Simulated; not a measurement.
Geometry optimisation: input, command and trajectory.

```yaml
crystal:
  lattice:
    - [2.997718819, 0.0, 0.0]
    - [0.0, 2.997718819, 0.0]
    - [0.0, 0.0, 2.9954809258]
  atoms:
    - { symbol: V, position: [0.5, 0.5, 0.5], spin: 1.05 }
    - { symbol: Ru, position: [0.0, 0.0, 0.0], spin: -0.19 }
basis:
  ecutwfc: 500
kpoints:
  mp_grid: { grid: [14, 14, 14] }
hamiltonian:
  xc: r2scan
scf:
  occupations: { method: gaussian, width: 0.1 }
output:
  forces: true
  stress: true
  eigenvalues: true
  populations: true
magnetization:
  spin_polarized: true
relax:
  adjacent_minimum: "off"
  f_tol: 0.01
  max_steps: 60
  cell: { stress_tol: 0.1 }
```

```bash
dft run input.yaml --threads 1 --pin off --max-ram 2560MiB --backend cpu --events-out ev --progress --plain --runs-dir out
```

The calculation used an electronic-structure code, DFT r2SCAN, scalar-relativistic, plane waves, PAW.

Of 4 frames 3 are shown, positions in Å and forces in eV/Å; the SCF threshold varies from step to step. Steps run on the plane waves of an earlier cell, with a Pulay correction in the pressure. The basis is chosen afresh for the last frame, the zero of the energies, and at times for earlier ones too; energy and pressure step there, also at an unchanged geometry.

```xyz
2
Lattice="2.9977 0.0000 0.0000 0.0000 2.9977 0.0000 0.0000 0.0000 2.9955" Properties=species:S:1:pos:R:3:forces:R:3 pbc="T T T" step=1 free_energy_over_end_meV_per_atom=0.01 pressure_GPa=-0.14
V     1.4989    1.4989    1.4977    0.0000    0.0000    0.0000
Ru    0.0000    0.0000    0.0000    0.0000    0.0000    0.0000
2
Lattice="2.9957 0.0000 0.0000 0.0000 2.9957 0.0000 0.0000 0.0000 2.9970" Properties=species:S:1:pos:R:3:forces:R:3 pbc="T T T" step=2 free_energy_over_end_meV_per_atom=0.00 pressure_GPa=0.07
V     1.4978    1.4978    1.4985    0.0000    0.0000    0.0000
Ru    0.0000    0.0000    0.0000    0.0000    0.0000    0.0000
2
Lattice="2.9964 0.0000 0.0000 0.0000 2.9964 0.0000 0.0000 0.0000 2.9964" Properties=species:S:1:pos:R:3:forces:R:3 pbc="T T T" step=4 free_energy_over_end_meV_per_atom=0.00 pressure_GPa=0.00
V     1.4982    1.4982    1.4982    0.0000    0.0000    0.0000
Ru    0.0000    0.0000    0.0000    0.0000    0.0000    0.0000
```

The run took 2.9 min on 1 thread of Arm Neoverse V2 (shared host), peak memory 0.66 GiB.

The state reached may not be the lowest one.